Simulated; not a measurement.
# RbCl: a single-point run

Aim: a sound single-point run of RbCl. The structure is shown as the input types it.

Program: an electronic-structure code. Level of theory: DFT, PBEsol, all-electron LAPW, scalar-relativistic. These are calculated values, not measurements.

## (1) The structure to begin with

It takes space group Pm-3m (No. 221, cubic). Conventional cell: a = 7.071 Å, b = 7.071 Å, c = 7.071 Å, α = 90.00°, β = 90.00°, γ = 90.00°.

Structure file:

```
Rb Cl
1.0
     7.07136    0.00000    0.00000
     0.00000    7.07136    0.00000
     0.00000    0.00000    7.07136
Rb Cl
1 1
Direct
  0.00000 0.00000 0.00000
  0.50000 0.50000 0.50000
```

## (2) The run

File input.yaml:

```yaml
crystal:
  lattice:
    - [7.07135507, 0.0, 0.0]
    - [0.0, 7.07135507, 0.0]
    - [0.0, 0.0, 7.07135507]
  atoms:
    - { symbol: Rb, position: [0.0, 0.0, 0.0] }
    - { symbol: Cl, position: [0.5, 0.5, 0.5] }
kpoints:
  mp_grid: { grid: [7, 7, 7] }
  band_path:
    path:
      - [0.0, 0.0, 0.0]
      - [0.0, 0.5, 0.0]
      - [0.5, 0.5, 0.0]
      - [0.0, 0.0, 0.0]
      - [0.5, 0.5, 0.5]
      - [0.0, 0.5, 0.0]
      - [0.5, 0.5, 0.5]
      - [0.5, 0.5, 0.0]
    npoints: 5
scf:
  occupations: { method: fermi_dirac, width: 0.02 }
  max_iter: 60
hamiltonian:
  xc: pbesol
  pseudopotentials: { kind: all_electron, lapw: { basis_error: 0.00025 } }
output:
  forces: true
  stress: true
  eigenvalues: true
```

On the command line:

```console
$ dft run input.yaml --threads 1 --pin off --max-ram 2048MiB --backend cpu --events-out ev --progress --plain --runs-dir out
```

What happens when this is run?

This run ends as converged. That alone doesn't make the input a sound one.

Lengths in bohr were typed where ångström are read, so every distance is 1.89 times too long and the bonds are broken. The shortest distance in the input is 6.12 Å, between atoms 1 (Rb) and 2 (Cl).

What to do: convert the lengths to the unit that the input reads.

Cost: of two timed runs behind this (inputs of 2 atoms), the shorter needed 3 s of wall time and the longer 3.7 s, on one thread of Intel Xeon 6975P-C (Granite Rapids). The hosts were shared, so the times are rough. The program was a development build.
